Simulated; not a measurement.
## Be under changes of volume

One of the cells (8.105 Å³/atom); the others are scaled copies at fixed shape and fractional positions:

```
Be
1.0
     2.28530    0.00000    0.00000
    -1.14265    1.97913    0.00000
     0.00000    0.00000    3.58420
Be
2
Cartesian
  1.1427 0.6597 2.6882
  0.0000 1.3194 0.8961
```

```yaml
Program: an electronic-structure code
Functional: r2SCAN
Potentials_or_basis: all-electron LAPW, scalar-relativistic
Cutoff: 140 eV (chosen from the basis error)
Basis_error_allowed: 0.001 eV/atom
k_mesh: 13 × 13 × 8
Occupations: fermi-dirac, width 0.05 eV
Spin: no spin polarisation
```

```csv
volume (Å³/atom),energy over the lowest point (meV/atom),pressure (GPa)
7.619,4.46,5.1
7.781,0.83,2.2
7.943,0.00,-0.4
8.105,1.70,-2.8
8.268,?,?
8.430,11.77,-7.0
8.592,19.88,-8.9
```

Task: What does the run at 8.268 Å³/atom give?

Result: Energy over the lowest point 5.72 meV/atom; pressure -5.0 GPa.

Worked out: A Birch-Murnaghan fit of order 3 (a polynomial in V^(-2/3)) to the other rows has its minimum at 7.91 Å³/atom with B0 = V·E''(V) = 124 GPa and B' = 3.2 at fixed shape and positions, which overstates the stiffness. It gives 5.68 meV/atom at 8.268 Å³/atom, against the run's 5.72, and -dE/dV = -5.0 GPa, against -5.0.

Energies are extrapolated to zero smearing.

Run times: 7 timed runs behind this (r2SCAN single point; inputs of 2 atoms) needed 2.2 to 3.9 s of wall time each (median 2.3 s), on one thread of Arm Neoverse V2. Launch command: `dft run input.yaml --threads 1 --pin off --max-ram 3072MiB --backend cpu --events-out ev --progress --plain --runs-dir out`. The hosts were shared, and the program was a development build.
